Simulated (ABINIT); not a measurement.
Runs of ABINIT 10.8.3 (patched build) on YN. The structure is cubic, space group Fm-3m (No. 225). Conventional cell: a = 4.877 Å, b = 4.877 Å, c = 4.877 Å, α = 90.00°, β = 90.00°, γ = 90.00°. Around Y (site symmetry m-3m) lie 6 N at 2.44 Å. N (site symmetry m-3m) has 6 Y at 2.44 Å as nearest neighbours. 

```csv
level,potentials or basis,cutoff (eV),fine-grid cutoff,gap on the mesh (eV),pressure (GPa)
r2SCAN,JTH PAW PBE v2.0,844,1442.2 eV,0.60,4.2
LDA,JTH PAW LDA v2.0,707,1306.15 eV,0.15,(b)
PBEsol,JTH PAW PBE v2.0,707,1306.15 eV,(a),-2.2
TB-mBJ,JTH PAW LDA v2.0,844,1442.2 eV,1.22,-
```

Alike in all rows: task band structure; no spin polarisation; cell as given; k mesh 9 × 9 × 9; smearing fermi-dirac 0.05 eV.

Q: Estimate the missing entries.

A: (a) 0.16; (b) -6.1.

Caveats: the PAW data sets were made with another functional, which shifts forces and pressure a little (some runs); the constant c of TB-mBJ comes from the pseudo density here, which moves gaps by up to 0.3 eV between sets of potentials (some runs).

A k mesh can miss the band edges, and the runs leave out spin-orbit coupling on Y.

Runs at the PBE level aren't shown here.

Wall times with 2 atoms in the input: LDA band structure, 56 s; PBEsol band structure, 66 s; r2SCAN band structure, 5.4 min; TB-mBJ band structure, 9.4 min. They ran on one thread of Intel Xeon Platinum 8259CL (Skylake/Cascade Lake). Launch command: `abinit run.abi > log 2>&1`. Each time covers all that its run computed. The hosts were shared with other jobs, which can slow a run.
